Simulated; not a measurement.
Crystal: CuPd.

```
CELL_PARAMETERS angstrom
1.35458 0.78207 4.21895
-1.35458 0.78207 4.21895
0.00000 -1.56413 4.21895
ATOMIC_POSITIONS crystal
Pd 0.50000 0.50000 0.50000
Cu 0.00000 0.00000 0.00000
```

The cell comes from a database or a generator and needn't be the stable form of this composition.

```yaml
Program: an electronic-structure code
Task: relaxation of cell and atoms
Functional: HSEsol
Potentials_or_basis: built-in PAW
Cutoff: "420 eV (not typed: the program's choice for these potentials)"
k_mesh: 6 × 6 × 6
Occupations: fermi-dirac, width 0.05 eV
Spin: no spin polarisation
```

At the start: volume 13.41 Å³/atom.

Question: How do energy, volume and symmetry change on relaxing?

Answer: It ends after 8 steps and the volume is 13.08 Å³/atom (-2.4 %); space group R-3m (No. 166, to 0.05 Å).

Step by step:
| step | energy change (eV) | largest force (eV/Å) | volume (Å³) |
| --- | --- | --- | --- |
| 1 | 0.0000 | 0.0000 | 26.82 |
| 2 | -0.0117 | 0.0000 | 26.15 |
| 3 | -0.0122 | 0.0000 | 26.12 |
| 4 | -0.0123 | 0.0000 | 26.15 |
| 5 | -0.0123 | 0.0000 | 26.16 |
| 6 | -0.0110 | 0.0000 | 26.16 |
| 7 | -0.0110 | 0.0000 | 26.16 |
| 8 | -0.0110 | 0.0000 | 26.16 |

Final structure:
```
Pd Cu
1.0
     1.33546    0.77103    4.23484
    -1.33546    0.77103    4.23484
     0.00000   -1.54205    4.23484
Pd Cu
1 1
Direct
  0.50000 0.50000 0.50000
  0.00000 0.00000 0.00000
```

Caveat: the k mesh is coarse (spacing up to 0.45 Å⁻¹), so the values aren't converged, least of all with exact exchange; the plane-wave basis is chosen anew once the cell has moved, so the energies of steps on either side of that aren't comparable; the PAW data sets come from PBE, with cores solved anew for the run's functional, which leaves a small shift of forces and pressure.

The HSEsol cell relaxation behind this (2 atoms in its input) needed 1.8 min on one NVIDIA H100 GPU, with 2 threads of AMD EPYC 7R13 (Zen 3). The host was shared, and the program was a development build.
